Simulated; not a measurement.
MoPdRuRh:

```
Pd Rh Ru Mo
1.0
     2.77935    0.00000    0.00000
    -1.38968    2.40699    0.00000
     0.00000    0.00000    8.91732
Pd Rh Ru Mo
1 1 1 1
Direct
  0.00000 0.00000 0.12743
  0.33333 0.66667 0.86564
  0.33333 0.66667 0.38390
  0.00000 0.00000 0.62303
```

The cell comes from a database or a generator and needn't be the stable form of this composition.

```yaml
Program: an electronic-structure code
Task: single point
Functional: PBEsol
Potentials_or_basis: all-electron LAPW, scalar-relativistic
Cutoff: 270 eV (chosen from the basis error)
Basis_error_allowed: 0.001 eV/atom
k_mesh: 11 × 11 × 3
Occupations: fermi-dirac, width 0.05 eV
Spin: no spin polarisation
```

On this cell: pressure -12.0 GPa; largest force 0.223 eV/Å; band gap on the k mesh none (metal or under the smearing width).

The same run follows on a disturbed copy (atoms moved at random, drawn with an rms of 0.05 Å):

```
Pd Rh Ru Mo
1.0
     2.77935    0.00000    0.00000
    -1.38968    2.40699    0.00000
     0.00000    0.00000    8.91732
Pd Rh Ru Mo
1 1 1 1
Cartesian
  0.0303 -0.0318 1.1320
  -0.0085 1.5425 7.6494
  -0.0138 1.6300 3.4404
  0.0010 -0.0036 5.5835
```

What changes?

The energy (extrapolated to zero smearing) moves by +10.4 meV/atom; pressure -10.3 GPa; largest force 0.963 eV/Å; band gap on the k mesh none (metal or under the smearing width).

Forces in eV/Å, atoms in the order of the input:
```
Pd  -0.065  0.039  0.026
Rh   0.043  0.216  0.791
Ru   0.084 -0.154  0.138
Mo  -0.063 -0.101 -0.955
```

Stress tensor (GPa, compression positive):
```
-10.45  -0.21   0.12
 -0.21 -10.10   1.07
  0.12   1.07 -10.40
```

Of two timed runs behind this (PBEsol single point; inputs of 4 atoms), the shorter needed 75 s of wall time and the longer 5.3 min, on 2 threads of Intel Xeon Platinum 8259CL (Skylake/Cascade Lake). Launch command: `dft run input.yaml --threads 2 --pin off --max-ram 8192MiB --backend cpu --events-out ev --progress --plain --runs-dir out`. The hosts were shared, and the program was a development build.
